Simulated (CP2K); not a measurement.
SnS in CP2K: the effect of functional

Crystal: SnS.

```xyz
8
Lattice="11.2000 0.0000 0.0000 0.0000 3.9870 0.0000 0.0000 0.0000 4.3340" Properties=species:S:1:pos:R:3 pbc="T T T"
Sn    9.8627    2.9903    3.8148
Sn    6.9373    0.9968    1.6478
Sn    4.2627    2.9903    2.6862
Sn    1.3373    0.9968    0.5192
S     1.6710    2.9903    2.2567
S     3.9290    0.9968    0.0897
S     7.2710    2.9903    4.2443
S     9.5290    0.9968    2.0773
```

Alike in all runs:

- Program: CP2K 2026.2
- Task: band structure
- Potentials or basis: POTENTIAL_UZH Sn GTH-PBE-q4, S GTH-PBE-q6; DZVP-MOLOPT-PBE-GTH basis
- Density cutoff: 9184 eV
- k mesh: 2 × 5 × 5
- Occupations: fermi-dirac, width 0.05 eV
- Spin: no spin polarisation

| functional | gap on the mesh (eV) | pressure (GPa) | largest force (eV/Å) |
| --- | --- | --- | --- |
| LDA | 0.89 | 2.0 | 0.40 |
| PBEsol | ? | ? | ? |
| revPBE | 1.00 | 4.4 | 0.27 |
| optB88-vdW | 1.06 | 4.8 | 0.28 |
| AM05 | 0.90 | 2.5 | 0.37 |
| MS2 | 1.35 | 4.0 | 0.26 |

Question: What does the run with functional PBEsol give?

Answer: gap on the mesh 0.90 eV; pressure 2.2 GPa; largest force 0.38 eV/Å.

Caveats: the potentials were made for another functional, which shifts forces and pressure; spin-orbit coupling is left out, which moves the levels of the heavy elements; the mesh misses the band edges, which the band path finds closer together; the basis of atomic orbitals isn't converged, which shifts pressures, moduli and gaps.

Runs at the PBE level aren't shown here.

Wall times with 8 atoms in the input: LDA band structure, 27 s; PBEsol band structure, 30 s; revPBE band structure, 32 s; AM05 band structure, 34 s; optB88-vdW band structure, 41 s; MS2 band structure, 73 s. They ran on one thread of Arm Neoverse V1. Launch command: `OMP_NUM_THREADS=1 cp2k.psmp -i sns_bands.inp -o sns_bands.out`. The times give a sense of scale, and aren't a controlled comparison. The hosts were shared with other jobs.
